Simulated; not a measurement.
# GaAs: clamped-ion strain scan

All numbers below come from DFT PBE, scalar-relativistic, plane waves, PAW. Settings: plane waves to 420 eV, k-mesh 22×12×22 (Γ-centred), Gaussian smearing 0.15 eV. No spin polarisation. Energies are free energies at this smearing, counted from the undisturbed cell; pressure is positive in compression.

Reference structure (relaxed at this level; this form isn't the usual structure):

```xyz
2
Lattice="2.6990 0.0000 0.0000 0.0000 5.4493 0.0000 0.0000 0.0000 2.7444" Properties=species:S:1:pos:R:3 pbc="T T T"
Ga    0.0000    2.7247    2.2635
As    0.0000    0.0000    2.2647
```

The cell is strained by ε times the Voigt pattern (0, 0, 1, 0, 0, 0) (xx, yy, zz, yz, xz, xy; engineering shear) with fractional coordinates fixed. The cell is metallic on the mesh throughout.

```csv
ε,ΔE (meV/atom)
-0.1500,327.6
-0.1125,152.4
-0.0750,57.1
0.0000,0.0
0.0375,18.9
0.1125,88.4
0.1500,131.7
```

Predict the stress summed along the pattern (GPa, tension positive) at each point.

| ε | stress summed along the pattern (GPa, tension positive) |
| --- | --- |
| -0.1500 | -48.27 |
| -0.1125 | -27.22 |
| -0.0750 | -14.50 |
| 0.0000 | 1.38 |
| 0.0375 | 6.03 |
| 0.1125 | 8.60 |
| 0.1500 | 9.55 |

Cost: 7 runs of about 2.4 core-minutes in all, on AMD EPYC 9R45 (Zen 5) (shared hosts).